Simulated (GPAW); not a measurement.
TiSe2:

```
CELL_PARAMETERS angstrom
3.53600 0.00000 0.00000
-1.76800 3.06227 0.00000
0.00000 0.00000 6.00400
ATOMIC_POSITIONS crystal
Se 0.66667 0.33333 0.74480
Se 0.33333 0.66667 0.25520
Ti 0.00000 0.00000 0.00000
```

Base run:

| Quantity | Value |
| --- | --- |
| Program | GPAW 26.7.0 |
| Functional | PBE |
| Potentials or basis | GPAW PAW data sets (gpaw-data 1.2.1) |
| Cutoff | 600 eV |
| Basis | pw |
| k mesh | 6 × 6 × 3 |
| Occupations | fermi-dirac, width 0.05 eV |
| Spin | no spin polarisation |
| Hubbard terms | Ti d U = 4 eV |

Its results: pressure 4.4 GPa; largest force 0.207 eV/Å.

Task: The run is repeated on the same cell with these changes: k mesh from 6 × 6 × 3 to 9 × 9 × 5; hubbard terms from Ti d U = 4 eV to none. What comes out?

Result: Pressure 1.4 GPa; largest force 0.101 eV/Å.

Several settings changed at once, so the effect can't be laid on one alone.

Caveats: this functional lacks dispersion, which binds the layers, so the pressure and a relaxed spacing across them are unreliable; U without spin polarisation on a metal has little footing (some runs).

Wall times with 3 atoms in the input: PBE single point, 44 s; PBE+U band structure, 65 s. They ran on one thread of Arm Neoverse V1. The times give a sense of scale, and aren't a controlled comparison. The hosts were shared with other jobs, which can slow a run.
